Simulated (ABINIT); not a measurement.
The system is MnNi3.

```
Ni Mn
1.0
     3.59300    0.00000    0.00000
     0.00000    3.59300    0.00000
     0.00000    0.00000    3.59300
Ni Mn
3 1
Direct
  0.50000 0.50000 0.00000
  0.50000 0.00000 0.50000
  0.00000 0.50000 0.50000
  0.00000 0.00000 0.00000
```

Base run:

```yaml
Program: ABINIT 10.8.3 (patched build)
Functional: LDA
Potentials_or_basis: PseudoDojo NC SR LDA v0.4.1 standard
Cutoff: 1252 eV
k_mesh: 5 × 5 × 5
Occupations: fermi-dirac, width 0.05 eV
Spin: collinear spin, ferromagnetic start
Starting_moments: "[1.0, 1.0, 1.0, 4.0] μB"
```

Its results: band gap on the k mesh none (metal or under the smearing width); pressure -20.7 GPa; net moment 4.67 μB per cell; site moments Ni +0.53; Mn +3.02 μB.

Problem. The run is repeated on the same cell with these changes: functional from LDA to PBEsol; potentials or basis from PseudoDojo NC SR LDA v0.4.1 standard to PseudoDojo NC SR PBEsol v0.4.1 standard; cutoff from 1252 eV to 1225 eV. What comes out?

Solution. Band gap on the k mesh none (metal or under the smearing width); pressure -13.0 GPa; net moment 5.11 μB per cell; site moments Ni +0.64; Mn +3.17 μB.

Caveats: small starting moments can end in a higher magnetic state in this program; so large a pressure means that the cell lies far from this level's equilibrium, or that cutoff or potentials fall short (some runs).

Wall-clock times with 4 atoms in the input: PBEsol single point, 39 s on 4 MPI ranks of AMD EPYC 9R45 (Zen 5); LDA single point, 69 s on 4 MPI ranks of Arm Neoverse V1. Launch command: `mpirun --bind-to none -np 4 abinit run.abi > log 2>&1`. This isn't a like-for-like benchmark. The hosts were shared, so the times are rough.
